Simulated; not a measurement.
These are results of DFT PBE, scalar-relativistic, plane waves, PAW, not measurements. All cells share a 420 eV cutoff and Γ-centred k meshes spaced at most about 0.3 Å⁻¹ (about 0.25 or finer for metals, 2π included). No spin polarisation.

These are static total energies at zero pressure.

Two relaxed structures of SiTe₂:

A.

```cif
data_structure
_symmetry_space_group_name_H-M 'R3m:H'
_symmetry_Int_Tables_number 160
_cell_length_a 3.9057
_cell_length_b 3.9057
_cell_length_c 18.1155
_cell_angle_alpha 90.000
_cell_angle_beta 90.000
_cell_angle_gamma 120.000
_cell_volume 239.32
loop_
_atom_site_label
_atom_site_type_symbol
_atom_site_symmetry_multiplicity
_atom_site_Wyckoff_symbol
_atom_site_fract_x
_atom_site_fract_y
_atom_site_fract_z
_atom_site_occupancy
Si1 Si 3 a 0.00000 0.00000 0.00138 1
Te1 Te 3 a 0.66667 0.33333 0.09643 1
Te2 Te 3 a 0.33333 0.66667 0.23550 1
```

B.

```cif
data_structure
_symmetry_space_group_name_H-M 'P-3m1'
_symmetry_Int_Tables_number 164
_cell_length_a 3.7969
_cell_length_b 3.7969
_cell_length_c 7.2960
_cell_angle_alpha 90.000
_cell_angle_beta 90.000
_cell_angle_gamma 120.000
_cell_volume 91.09
loop_
_atom_site_label
_atom_site_type_symbol
_atom_site_symmetry_multiplicity
_atom_site_Wyckoff_symbol
_atom_site_fract_x
_atom_site_fract_y
_atom_site_fract_z
_atom_site_occupancy
Si1 Si 1 a 0.00000 0.00000 0.00000 1
Te1 Te 2 d 0.33333 0.66667 0.77689 1
```

Question: Which is lower in energy, and by how much?

Answer: B is lower, by 216 meV/atom. A has the 3R molybdenite type, space group R3m (No. 160), 26.6 Å³/atom and no gap on its mesh; B has the cadmium iodide type, space group P-3m1 (No. 164), 30.4 Å³/atom and no gap. Even the lower one lies +0.05 eV/atom against the reference forms of the elements (uncorrected), so neither is stable at this level. In A, around Si lie 6 Te at 2.84–2.88 Å; Te on its first site has 3 Si at 2.84 Å; Te on its second site is surrounded by 3 Si at 2.88 Å. In B, Si has 6 Te at 2.73 Å; Te is surrounded by 3 Si at 2.73 Å. Origin: A, invented; B, reached from a Materials Project cell. Checks on B: no imaginary mode on a 2×2×1 q mesh.

Weakly bound directions are ill-defined at this level, which has no dispersion term (P-3m1), and this can change margins and order among such cells. Spin–orbit coupling, which can matter for Te, is left out. The zero gap of R3m, P-3m1 may come from the functional, which often closes small gaps. Cells relaxed within their symmetry can be saddle points.

The octahedral layers of B are clearly favoured over the trigonal prisms of A, and their Si–Te bonds are shorter even though B has the larger volume per atom. The extra volume lies between the layers, so density is no guide to bond strength here. One probable reason for the order is that the prism eclipses the Te atoms and increases their repulsion. In molybdenite-type compounds a partly filled d shell can repay that cost, but Si(IV) has no such electrons. Part of the margin may instead come from the different layer spacings and the missing dispersion attraction.

Even in B the bonds are long for Si–Te, which suggests that six-fold coordination spreads too few bonding electrons over too many contacts. Silicon usually prefers four tetrahedral bonds to chalcogens, in keeping with the positive energy against the elements. The comparison therefore settles the order of two six-coordinate layered models, not the ground state of SiTe₂, for which structures with tetrahedral Si would be the natural competitors.
